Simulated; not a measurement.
# Deforming YIn₃

```xyz
4
Lattice="4.6000 0.0000 0.0000 0.0000 4.6000 0.0000 0.0000 0.0000 4.6000" Properties=species:S:1:pos:R:3 pbc="T T T"
Y     0.0000    0.0000    0.0000
In    0.0000    2.3000    2.3000
In    2.3000    0.0000    2.3000
In    2.3000    2.3000    0.0000
```

Atoms are numbered in the order listed.

The cell is COD entry 1539399, as deposited and not checked against the literature; nothing was relaxed.

Spin–orbit coupling is left out, though it moves levels of the heavy atoms by tenths of an eV or more.

Method: DFT, PBEsol, all-electron LAPW, scalar-relativistic.

Settings: a Γ-centred 8×8×8 k mesh, Fermi–Dirac smearing of 0.08 eV, basis error target 1 meV/atom, no spin polarisation.

The unchanged cell is at -1.28 GPa.

In a metal, stresses and small energies carry noise from the k mesh.

x, y and z are the Cartesian axes of the cell as listed; fractional coordinates follow a strain, and an engineering shear is twice the off-diagonal strain component.

(1) With this change (equal xy, yz and zx engineering shear strains of -2 %), what becomes of the energy and stress?

(2) With this change (equal xy, yz and zx engineering shear strains of -1 %), what becomes of the energy and stress?

With equal xy, yz and zx engineering shear strains of +1 %: energy change under 1 meV/atom; stress change (xx, yy, zz, yz, xz, xy) 0.02, 0.02, 0.02, -0.34, -0.34, -0.34 GPa, compression positive.

With equal xy, yz and zx engineering shear strains of +2 %: energy change +3 meV/atom; stress change (xx, yy, zz, yz, xz, xy) 0.08, 0.08, 0.08, -0.67, -0.67, -0.67 GPa, compression positive.

Results:

(1) Energy change +3 meV/atom; stress change (xx, yy, zz, yz, xz, xy) 0.07, 0.07, 0.07, 0.66, 0.66, 0.66 GPa, compression positive.

(2) Energy change under 1 meV/atom; stress change (xx, yy, zz, yz, xz, xy) 0.02, 0.02, 0.02, 0.33, 0.33, 0.33 GPa, compression positive.

Timing: 5 timed runs behind this (inputs of 4 atoms) took 65 s to 2.4 min of wall time each (median 2.2 min), on one thread of Arm Neoverse V2 or Intel Xeon at 2.5 GHz (Skylake/Cascade Lake). Launch command: `dft run input.yaml --threads 1 --pin off --max-ram 4096MiB --backend cpu --events-out ev --progress --plain --runs-dir out`. The hosts were shared, so the times are rough. The program was a development build.
